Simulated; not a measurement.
Runs of the program on AlAs. Symmetry: F-43m, No. 216, cubic system. Conventional cell: a = 5.661 Å, b = 5.661 Å, c = 5.661 Å, α = 90.00°, β = 90.00°, γ = 90.00°. Around As (site symmetry -43m) lie 4 Al at 2.45 Å. Al (site symmetry -43m) has 4 As at 2.45 Å as nearest neighbours.

| task | level | cell | smearing | points for each segment of the path | gap on the mesh (eV) | pressure (GPa) | relaxed volume (Å³/atom) |
| --- | --- | --- | --- | --- | --- | --- | --- |
| single point | PBE | as given | gaussian 0.02 eV | - | 1.44 | 2.6 | - |
| relaxation of cell and atoms | RPBE | relaxed | fermi-dirac 0.05 eV | - | 1.62 | 0.0 | 24.03 |
| band structure | BLYP | as given | fermi-dirac 0.05 eV | 14 | (b) | 4.9 | - |
| single point | PBE | as given | gaussian 0.029 eV | - | 1.44 | 2.6 | - |
| band structure | RPBE | as given | fermi-dirac 0.05 eV | 14 | (a) | 4.2 | - |
| single point | PBE | as given | gaussian 0.023 eV | - | 1.44 | 2.6 | - |
| relaxation of cell and atoms | RPBE+D3(BJ) | relaxed | fermi-dirac 0.05 eV | - | 1.35 | 0.0 | 20.82 |
| Born charges and dielectric tensor | LDA | as given | fixed | - | 1.35 | - | - |

Alike in all rows: potentials or basis built-in PAW; no spin polarisation; k mesh 8 × 8 × 8; cutoff (eV) 420.

Question: Estimate the missing entries.

Answer: (a) 1.52; (b) 1.70.

Caveats: the PAW data sets come from PBE, with cores solved anew for the run's functional, which leaves a small shift of forces and pressure (some runs); the plane-wave basis is chosen anew once the cell has moved, so the energies of steps on either side of that aren't comparable (some runs).

A k mesh can miss the band edges, and the runs leave out spin-orbit coupling on As.

Run times: 8 timed runs behind this (inputs of 2 atoms) took 2.8 to 71 s of wall time each (median 6.9 s), on 2 threads of Intel Xeon at 2.5 GHz (Skylake/Cascade Lake). For example: PBE single point (3 runs), 2.8 to 3.2 s each; BLYP band structure, 6.4 s; RPBE band structure, 7.3 s; RPBE+D3(BJ) cell relaxation, 17 s; RPBE cell relaxation, 18 s. This isn't a like-for-like benchmark. The hosts were shared with other jobs. The program was a development build.
